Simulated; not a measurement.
## NaNiO2 (C2/m): energy against the cell's spin moment

```
Na Ni O
1.0
     2.66500   -1.43000    0.00000
     2.66500    1.43000    0.00000
    -1.95766    0.00000    5.23600
Na Ni O
1 1 2
Direct
  0.50000 0.50000 0.50000
  0.00000 0.00000 0.00000
  0.27800 0.27800 0.79500
  0.72200 0.72200 0.20500
```

The source of the geometry is a structure as deposited in COD; atoms and cell stay fixed.

Common settings: PBE, 12×12×6 k mesh, Fermi–Dirac smearing of 0.03 eV. PAW means the program on its default frozen-core files; LAPW is all-electron LAPW. Site moments are integrated in spheres about the atoms, whose radii differ between the methods. Start moments of the first PAW run (μB): Ni2 1.5.

Each run fixes M = N↑ − N↓ with two Fermi levels; the holding field B = (E_F↑ − E_F↓)/2μB is the slope of the free energy against M over μB. Energies count from each method's free run. The held moment starts on the atoms that carry the free run's moments.

The free PAW run: Site moments (μB): Na1 0.00, Ni2 0.73, O3 0.11, O4 0.11. Cell moment 1.00 μB.

| M (μB/cell) | ΔF PAW (meV/cell) | ΔF LAPW (meV/cell) | B, PAW (T) | largest site moment, PAW (μB) | pressure, PAW (GPa) |
| --- | --- | --- | --- | --- | --- |
| 0.00 | +200.2 | +208.4 | – | 0.00 | -0.5 |
| 0.25 | +180.4 | +187.9 | -2623 | 0.19 | -0.4 |
| 0.50 | +128.8 | – | -4342 | 0.38 | -0.3 |
| 0.70 | +74.6 | +78.0 | -4884 | 0.52 | -0.3 |
| 0.85 | +32.9 | – | -4576 | 0.63 | -0.3 |
| 1.10 | +31.6 | – | +5944 | 0.80 | 0.1 |
| 1.20 | +67.4 | – | +6352 | 0.86 | 0.5 |
| 1.35 | +123.8 | – | +6618 | 0.95 | 1.1 |

Against an unpolarised PAW run, spin polarisation gains 50.1 meV per atom; the pressure goes from -0.5 to -0.3 GPa.

Separate runs put a uniform field on the spins (g = 2):

```tsv
field (T)	M PAW (μB/cell)	M LAPW (μB/cell)
500	1.000	1.000
1000	1.000	–
```

The rows needn't lie on one branch: at M = 0 the run is unmagnetised, so slopes across such rows needn't follow B.

The runs typed with the search for lower states off end where their start leads. The magnetic state is the one that this cell and start allow. It needn't be the compound's measured order, which may need a larger cell or be absent.

Cost: 17 timed runs behind this (inputs of 4 atoms) needed 8.9 s to 3.8 min of wall time each (median 24 s), on 2 threads of Arm Neoverse V2. Launch command: `dft run input.yaml --threads 2 --pin off --max-ram 6144MiB --backend cpu --events-out ev --progress --plain --runs-dir out`. The hosts were shared, so the times are rough. The program was a development build.
